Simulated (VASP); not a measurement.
# GaP (F-43m) in VASP: settings compared, part 2 of 2

VASP 6.6.1.

**5. Phonons, r2SCAN**

This run uses another cell than the first one, of 20.24 Å³/atom, 1.032 times its volume.

POSCAR

```
GaP
1.0
    0.0000000000      2.7252500000      2.7252500000
    2.7252500000      0.0000000000      2.7252500000
    2.7252500000      2.7252500000      0.0000000000
  Ga              P
     1     1
Direct
     0.0000000000000000    0.0000000000000000    0.0000000000000000
     0.2500000000000000    0.2500000000000000    0.2500000000000000
```

INCAR.step1

```
PREC = Accurate
ENCUT = 600
EDIFF = 1E-8
ISMEAR = 0
SIGMA = 0.03
LREAL = F
LASPH = T
NELM = 80
ALGO = Normal
ISIF = 3
LWAVE = F
LCHARG = F
METAGGA = R2SCAN
LMIXTAU = T
IBRION = 2
NSW = 40
EDIFFG = -0.002
```

INCAR.step2

```
PREC = Accurate
ENCUT = 600
EDIFF = 1E-8
ISMEAR = 0
SIGMA = 0.03
LREAL = F
LASPH = T
NELM = 80
ALGO = Normal
ISIF = 2
LWAVE = F
LCHARG = F
METAGGA = R2SCAN
LMIXTAU = T
IBRION = 6
NFREE = 2
POTIM = 0.015
NSW = 1
```

KPOINTS

```
regular mesh
0
Gamma
  8 8 8
```

Potentials or basis: VASP PAW PBE potentials, release 64 (Ga_d, P).

Command:

```bash
> cat potpaw_PBE.64/Ga_d/POTCAR potpaw_PBE.64/P/POTCAR > POTCAR
> cp INCAR.step1 INCAR
> mpirun -np 1 vasp_std > vasp.out
> cp CONTCAR POSCAR
> cp INCAR.step2 INCAR
> mpirun -np 1 vasp_std > vasp.out
```

OUTCAR:

```text
PREC = Accurate
   ENCUT = 600
   EDIFF = 1E-8
   ISMEAR = 0
   LREAL = F
   LASPH = T
   NELM = 80
   ISIF = 2
   METAGGA = R2SCAN
   IBRION = 6
   NFREE = 2
   POTIM = 0.015
   NSW = 1

 ion  position               nearest neighbor table
   1  0.000  0.000  0.000-   2 2.36   2 2.36   2 2.36   2 2.36
   2  0.250  0.250  0.250-   1 2.36   1 2.36   1 2.36   1 2.36

  LATTYP: Found a face centered cubic cell.
 ALAT       =     5.4495216296

  Lattice vectors:

 A1 = (   0.0000000000,   2.7247608148,   2.7247608148)
 A2 = (   2.7247608148,   0.0000000000,   2.7247608148)
 A3 = (   2.7247608148,   2.7247608148,   0.0000000000)

Analysis of symmetry for initial positions (statically):
=====================================================================
 Subroutine PRICEL returns:
 Original cell was already a primitive cell.

 Routine SETGRP: Setting up the symmetry group for a
 face centered cubic supercell.

 Subroutine GETGRP returns: Found 24 space group operations
 (whereof 24 operations were pure point group operations)
 out of a pool of 48 trial point group operations.

The static configuration has the point symmetry T_d .

Analysis of symmetry for dynamics (positions and initial velocities):
=====================================================================
 Subroutine PRICEL returns:
 Original cell was already a primitive cell.

 Routine SETGRP: Setting up the symmetry group for a
 face centered cubic supercell.

 Subroutine GETGRP returns: Found 24 space group operations
 (whereof 24 operations were pure point group operations)
 out of a pool of 48 trial point group operations.

The dynamic configuration has the point symmetry T_d .

 Subroutine INISYM returns: Found 24 space group operations
 (whereof 24 operations are pure point group operations),
 and found     1 'primitive' translations

----------------------------------------------------------------------------------------

                                     Primitive cell

  volume of cell :      40.4590

  direct lattice vectors                    reciprocal lattice vectors
     0.000000000  2.724760815  2.724760815    -0.183502345  0.183502345  0.183502345
     2.724760815  0.000000000  2.724760815     0.183502345 -0.183502345  0.183502345
     2.724760815  2.724760815  0.000000000     0.183502345  0.183502345 -0.183502345

  length of vectors
     3.853393699  3.853393699  3.853393699     0.317835385  0.317835385  0.317835385

  position of ions in fractional coordinates (direct lattice)
     0.000000000  0.000000000  0.000000000
     0.250000000  0.250000000  0.250000000

  ion indices of the primitive-cell ions
   primitive index   ion index
                 1           1
                 2           2

[... 115 lines left out ...]
  ---------------------------------------------------
  ext. energy  EPLUGINS =         0.00000000
  ---------------------------------------------------
  free energy    TOTEN  =       -21.46423207 eV

  energy without entropy =      -21.46423207  energy(sigma->0) =      -21.46423207

------------------------ aborting loop because EDIFF is reached ----------------------------------------

  FORCE on cell =-STRESS in cart. coord.  units (eV):
  Direction    XX          YY          ZZ          XY          YZ          ZX
  --------------------------------------------------------------------------------------
  -------------------------------------------------------------------------------------
  Total        0.0038657      0.0038657      0.0038657     -0.0000000      0.0000000     -0.0000000
  in kB        0.1530832      0.1530832      0.1530832     -0.0000000      0.0000000     -0.0000000
  external PRESSURE =       0.1530832 kB  Pullay stress =       0.0000000 kB
[... 131 lines left out ...]
--------------------------------------- Ionic step        5  -------------------------------------------

 number of electron      18.0000003 magnetization

 Free energy of the ion-electron system (eV)
  ---------------------------------------------------
  ext. energy  EPLUGINS =         0.00000000
  ---------------------------------------------------
  free energy    TOTEN  =       -21.46307790 eV

  energy without entropy =      -21.46307790  energy(sigma->0) =      -21.46307790

 E-fermi :   4.6409     XC(G=0): -10.5513

 val. band max:        4.5144002645   @ k =   0.0000   0.0000   0.0000
 cond. band min:       6.3672064904   @ k =   0.0000   0.3750   0.3750
 fundamental gap:      1.8528062259
 Fermi energy:         4.6408840172

 k-point     1 :       0.0000    0.0000    0.0000
  band No.  band energies     occupation
      1     -10.5262      2.00000
      2     -10.5243      2.00000
      3     -10.5218      2.00000
      4     -10.4107      2.00000
      5     -10.4106      2.00000
      6      -8.5578      2.00000
      7       4.4194      2.00000
      8       4.4680      2.00000
      9       4.5144      2.00000
     10       6.8165      0.00000
     11       8.6322      0.00000
     12       8.6580      0.00000
     13       8.6863      0.00000
[... 354 lines left out ...]
  band No.  band energies     occupation
      1     -10.6250      2.00000
      2     -10.4889      2.00000
      3     -10.4764      2.00000
      4     -10.4163      2.00000
      5     -10.4030      2.00000
      6      -5.9612      2.00000
      7      -2.1814      2.00000
      8       1.1728      2.00000
      9       2.4780      2.00000
     10       8.3022      0.00000
     11       9.1421      0.00000
     12      11.3773      0.00000
     13      12.9045      0.00000

 [... further k-points ...]

------------------------ aborting loop because EDIFF is reached ----------------------------------------

  FORCE on cell =-STRESS in cart. coord.  units (eV):
  Direction    XX          YY          ZZ          XY          YZ          ZX
  --------------------------------------------------------------------------------------
  -------------------------------------------------------------------------------------
  Total        0.0042753      0.0067947      0.0067947      0.0000000      0.1103742      0.0000000
  in kB        0.1693026      0.2690690      0.2690690      0.0000000      4.3708211      0.0000000
  external PRESSURE =       0.2358136 kB  Pullay stress =       0.0000000 kB
[... 17 lines left out ...]
  FREE ENERGIE OF THE ION-ELECTRON SYSTEM (eV)
  ---------------------------------------------------
  free  energy   TOTEN  =       -21.4630779030 eV

  energy  without entropy=      -21.4630779030  energy(sigma->0) =      -21.46307790

 INTERNAL STRAIN TENSORS FROM DISPLACED ATOMS
 ============================================

 INTERNAL STRAIN TENSOR FOR ION    1 for displacements in x,y,z  (eV/Angst):
          X           Y           Z          XY          YZ          ZX
  --------------------------------------------------------------------------------
  x     0.00000     0.00000     0.00000     0.00000     7.34343     0.00000
  y     0.00000     0.00000     0.00000     0.00000     0.00000     7.34343
  z     0.00000     0.00000     0.00000     7.34343     0.00000     0.00000

 INTERNAL STRAIN TENSOR FOR ION    2 for displacements in x,y,z  (eV/Angst):
          X           Y           Z          XY          YZ          ZX
  --------------------------------------------------------------------------------
  x     0.00000     0.00000     0.00000     0.00000    -7.38170     0.00000
  y     0.00000     0.00000     0.00000     0.00000     0.00000    -7.38170
  z     0.00000     0.00000     0.00000    -7.38170     0.00000     0.00000

 Eigenvectors and eigenvalues of the dynamical matrix
 ----------------------------------------------------

   1 f  =   10.865163 THz    68.267834 2PiTHz  362.422836 cm-1    44.934685 meV
             X         Y         Z           dx          dy          dz
      0.000000  0.000000  0.000000    -0.562158    0.000000    0.000000
      1.362380  1.362380  1.362380     0.827030   -0.000000    0.000000
[... 21 lines left out ...]
   6 f/i=    0.098812 THz     0.620856 2PiTHz    3.296024 cm-1     0.408655 meV
             X         Y         Z           dx          dy          dz
      0.000000  0.000000  0.000000     0.069379   -0.303115   -0.766346
      1.362380  1.362380  1.362380     0.047159   -0.206037   -0.520909

 ELASTIC MODULI CONTR FROM IONIC RELAXATION (kBar)
 Direction    XX          YY          ZZ          XY          YZ          ZX
 --------------------------------------------------------------------------------
 XX          -0.0000     -0.0000     -0.0000      0.0000      0.0000      0.0000
 YY          -0.0000     -0.0000     -0.0000      0.0000      0.0000      0.0000
 ZZ          -0.0000     -0.0000     -0.0000      0.0000      0.0000      0.0000
 XY           0.0000      0.0000      0.0000   -205.6249      0.0000      0.0000
 YZ           0.0000      0.0000      0.0000      0.0000   -205.6249      0.0000
 ZX           0.0000      0.0000      0.0000      0.0000      0.0000   -205.6249
 --------------------------------------------------------------------------------
```

Run time: 6.1 min. Hardware: 1 thread of Intel Xeon 6975P-C (Granite Rapids), shared host; peak memory 0.27 GiB.

What came out:

```yaml
Relaxed_volume: 20.23 Å³/atom
Relaxed_cell: a = 3.853 Å, b = 3.853 Å, c = 3.853 Å, α = 60.00°, β = 60.00°, γ = 60.00°
Space_group_after_relaxing_to_0.05_Å: F-43m (No. 216)
Highest_phonon_frequency_at_Γ_LO-TO_splitting_left_out: 362 cm⁻¹
```

Final structure:
```cif
data_structure
_symmetry_space_group_name_H-M 'P 1'
_symmetry_Int_Tables_number 1
_cell_length_a 3.8534
_cell_length_b 3.8534
_cell_length_c 3.8534
_cell_angle_alpha 60.000
_cell_angle_beta 60.000
_cell_angle_gamma 60.000
_cell_volume 40.46
loop_
_atom_site_label
_atom_site_type_symbol
_atom_site_fract_x
_atom_site_fract_y
_atom_site_fract_z
_atom_site_occupancy
Ga1 Ga 0.00000 0.00000 0.00000 1
P1 P 0.25000 0.25000 0.25000 1
```

Phonon frequencies in cm⁻¹ (negative: imaginary):
| q point | frequencies |
| --- | --- |
| (0.000, 0.000, 0.000) | -3 -3 -3 362 362 362 |

Caveat: the PAW data sets were made with another functional, which shifts forces and pressure a little.

**6. Phonons, PBE**

This run uses another cell than the first one, of 20.86 Å³/atom, 1.064 times its volume.

POSCAR

```
GaP
1.0
    0.0000000000      2.7528246308      2.7528246308
    2.7528246308      0.0000000000      2.7528246308
    2.7528246308      2.7528246308      0.0000000000
  Ga              P
     1     1
Direct
     0.0000000000000000    0.0000000000000000    0.0000000000000000
     0.2500000000000000    0.2500000000000000    0.2500000000000000
```

INCAR.step1

```
SYSTEM = GaP
ALGO = Normal ; EDIFF = 1E-8
EDIFFG = -0.002 ; ENCUT = 600
GGA = PE ; IBRION = 2
ISIF = 3 ; ISMEAR = 0
LASPH = .True. ; LCHARG = .False.
LREAL = .False. ; LWAVE = .False.
NELM = 80 ; NSW = 40
PREC = Accurate ; SIGMA = 0.03
```

INCAR.step2

```
SYSTEM = GaP
ALGO = Normal ; EDIFF = 1E-8
ENCUT = 600 ; GGA = PE
IBRION = 6 ; ISIF = 2
ISMEAR = 0 ; LASPH = .True.
LCHARG = .False. ; LREAL = .False.
LWAVE = .False. ; NELM = 80
NFREE = 2 ; NSW = 1
POTIM = 0.015 ; PREC = Accurate
SIGMA = 0.03
```

KPOINTS

```
k-points
0
Gamma
  8 8 8
  0 0 0
```

Potentials or basis: VASP PAW PBE potentials, release 64 (Ga_d, P).

Command:

```bash
> cat potpaw_PBE.64/Ga_d/POTCAR potpaw_PBE.64/P/POTCAR > POTCAR
> cp INCAR.step1 INCAR
> mpirun -np 1 vasp_std > vasp.out
> cp CONTCAR POSCAR
> cp INCAR.step2 INCAR
> mpirun -np 1 vasp_std > vasp.out
```

OUTCAR:

```text
SYSTEM = GaP
   EDIFF = 1E-8
   ENCUT = 600
   GGA = PE
   IBRION = 6
   ISIF = 2
   ISMEAR = 0
   LASPH = .True.
   LREAL = .False.
   NELM = 80
   NFREE = 2
   NSW = 1
   POTIM = 0.015
   PREC = Accurate

 ion  position               nearest neighbor table
   1  0.000  0.000  0.000-   2 2.38   2 2.38   2 2.38   2 2.38
   2  0.250  0.250  0.250-   1 2.38   1 2.38   1 2.38   1 2.38

  LATTYP: Found a face centered cubic cell.
 ALAT       =     5.5056492616

  Lattice vectors:

 A1 = (   0.0000000000,   2.7528246308,   2.7528246308)
 A2 = (   2.7528246308,   0.0000000000,   2.7528246308)
 A3 = (   2.7528246308,   2.7528246308,   0.0000000000)

Analysis of symmetry for initial positions (statically):
=====================================================================
[... 727 lines left out ...]
  -------------------------------------------------------------------------------------
  Total       -0.0021293      0.0000591      0.0000591      0.0000000      0.0989710      0.0000000
  in kB       -0.0817679      0.0022708      0.0022708      0.0000000      3.8006057      0.0000000
  external PRESSURE =      -0.0257421 kB  Pullay stress =       0.0000000 kB
[... 17 lines left out ...]
  FREE ENERGIE OF THE ION-ELECTRON SYSTEM (eV)
  ---------------------------------------------------
  free  energy   TOTEN  =        -9.1244245017 eV

  energy  without entropy=       -9.1244245017  energy(sigma->0) =       -9.12442450

 INTERNAL STRAIN TENSORS FROM DISPLACED ATOMS
 ============================================

 INTERNAL STRAIN TENSOR FOR ION    1 for displacements in x,y,z  (eV/Angst):
          X           Y           Z          XY          YZ          ZX
  --------------------------------------------------------------------------------
  x     0.00000     0.00000     0.00000     0.00000     6.58934     0.00000
  y     0.00000    -0.00000     0.00000     0.00000     0.00000     6.58934
  z     0.00000     0.00000     0.00000     6.58934     0.00000     0.00000

 INTERNAL STRAIN TENSOR FOR ION    2 for displacements in x,y,z  (eV/Angst):
          X           Y           Z          XY          YZ          ZX
  --------------------------------------------------------------------------------
  x     0.00000     0.00000     0.00000     0.00000    -6.58876     0.00000
  y     0.00000    -0.00000     0.00000     0.00000     0.00000    -6.58876
  z     0.00000     0.00000     0.00000    -6.58876     0.00000     0.00000

 Eigenvectors and eigenvalues of the dynamical matrix
 ----------------------------------------------------

   1 f  =   10.295597 THz    64.689142 2PiTHz  343.424139 cm-1    42.579147 meV
             X         Y         Z           dx          dy          dz
      0.000000  0.000000  0.000000    -0.554275    0.000000   -0.000000
      1.376412  1.376412  1.376412     0.832333   -0.000000    0.000000
[... 21 lines left out ...]
   6 f/i=    0.004184 THz     0.026290 2PiTHz    0.139570 cm-1     0.017305 meV
             X         Y         Z           dx          dy          dz
      0.000000  0.000000  0.000000    -0.159528    0.243405    0.779797
      1.376412  1.376412  1.376412    -0.106234    0.162091    0.519290

 ELASTIC MODULI CONTR FROM IONIC RELAXATION (kBar)
 Direction    XX          YY          ZZ          XY          YZ          ZX
 --------------------------------------------------------------------------------
 XX          -0.0000     -0.0000     -0.0000      0.0000      0.0000      0.0000
 YY          -0.0000     -0.0000     -0.0000      0.0000      0.0000     -0.0000
 ZZ          -0.0000     -0.0000     -0.0000      0.0000      0.0000      0.0000
 XY           0.0000      0.0000      0.0000   -179.2994     -0.0000      0.0000
 YZ           0.0000      0.0000      0.0000     -0.0000   -179.2994     -0.0000
 ZX           0.0000     -0.0000      0.0000      0.0000     -0.0000   -179.2994
 --------------------------------------------------------------------------------
```

It took 63 s on 1 thread of Intel Xeon 6975P-C (Granite Rapids), shared host; peak memory 0.26 GiB.

Results:

```
Highest phonon frequency at Γ, LO-TO splitting left out : 343 cm⁻¹
```

Phonon frequencies in cm⁻¹ (negative: imaginary):
| q point | frequencies |
| --- | --- |
| (0.000, 0.000, 0.000) | 0 0 0 343 343 343 |
